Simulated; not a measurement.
Si on a Rh site + Rh on a Si site in LaSi3Rh

Computed with a plane-wave PAW code (scalar-relativistic, PAW set soft_2): PBE, no spin polarisation, 420 eV cutoff, k-mesh 3×3×3.

The relaxed host crystal (no gap at this level of theory):

```cif
data_structure
_symmetry_space_group_name_H-M 'P 1'
_symmetry_Int_Tables_number 1
_cell_length_a 5.7940
_cell_length_b 5.7940
_cell_length_c 5.7940
_cell_angle_alpha 136.582
_cell_angle_beta 136.582
_cell_angle_gamma 63.082
_cell_volume 90.72
loop_
_atom_site_label
_atom_site_type_symbol
_atom_site_fract_x
_atom_site_fract_y
_atom_site_fract_z
_atom_site_occupancy
La1 La 0.00003 0.00003 0.00000 1
Rh1 Rh 0.65423 0.65423 0.00000 1
Si1 Si 0.41115 0.41115 0.00000 1
Si2 Si 0.26229 0.76229 0.50000 1
Si3 Si 0.76229 0.26229 0.50000 1
```

Supercell of 25 atoms, rows of the matrix [[0,-1,-2],[1,-1,1],[-2,0,-1]] times the cell vectors; Si on a Rh site at (0.654, 0.654, 0.000); Rh on a Si site at (2.262, 0.762, 0.500) in fractions of the cell above. Atoms are relaxed at the host's cell, from a start shaken by 0.03 Å near the defect.

Distances from the Si atom (Å), by shell of the perfect crystal:

```
shell  perfect crystal    relaxed, charge 0
 1 Rh             2.39                 2.33
 4 Si             2.40  2.47 (2.42 to 2.50)
```

| charge | gap of the cell on the mesh (eV) |
| --- | --- |
| 0 | 0.00 |

Formation energy of the neutral defect: 1.77 eV; no atoms are exchanged with the outside, so it hangs on no chemical potential.

Relaxed cell at charge 0:

```
LaSi3Rh Si_Rh+Rh_Si charge 0
1.0
    -6.4295   -2.1432    4.9380
    -2.1432    6.4295   -4.9380
     2.1432   -6.4295   -4.9380
La Si Rh
5 15 5
Direct
  0.4022 0.5999 0.8003
  0.0019 0.9942 0.0029
  0.1924 0.7922 0.3986
  0.7981 0.1809 0.5763
  0.5998 0.4013 0.1956
  0.7963 0.5722 0.9586
  0.4059 0.1878 0.3957
  0.0027 0.5883 0.6009
  0.1831 0.3691 0.9832
  0.7946 0.8123 0.2077
  0.6136 0.9931 0.7880
  0.4789 0.7204 0.2272
  0.1135 0.1472 0.4439
  0.3075 0.9385 0.8401
  0.6948 0.5342 0.6280
  0.6982 0.0534 0.1252
  0.2886 0.4339 0.3320
  0.5122 0.2310 0.7452
  0.1015 0.6236 0.9476
  0.9057 0.8372 0.5506
  0.3974 0.9411 0.1448
  0.5955 0.7398 0.5403
  0.2081 0.1457 0.7471
  0.0024 0.3480 0.3585
  0.8829 0.3449 0.9969
```

Caveats: small supercell, so energies and levels can be off by tenths of an eV; one random start near the defect, so other minima are possible.

Wall-clock times, where recorded: PBE single point (25 atoms), 4 s; PBE cell relaxation (5 atoms), 13 s; PBE relaxation (25 atoms), 61 s. They ran on 8 threads of Intel Xeon Platinum 8488C (Sapphire Rapids). Launch command: `dft run input.yaml --threads 8 --pin off --max-ram 14336MiB --backend cpu --events-out ev --progress --plain --runs-dir out`. The times give a sense of scale, and aren't a controlled comparison. The machines were shared, so the times are rough. The program was a development build.
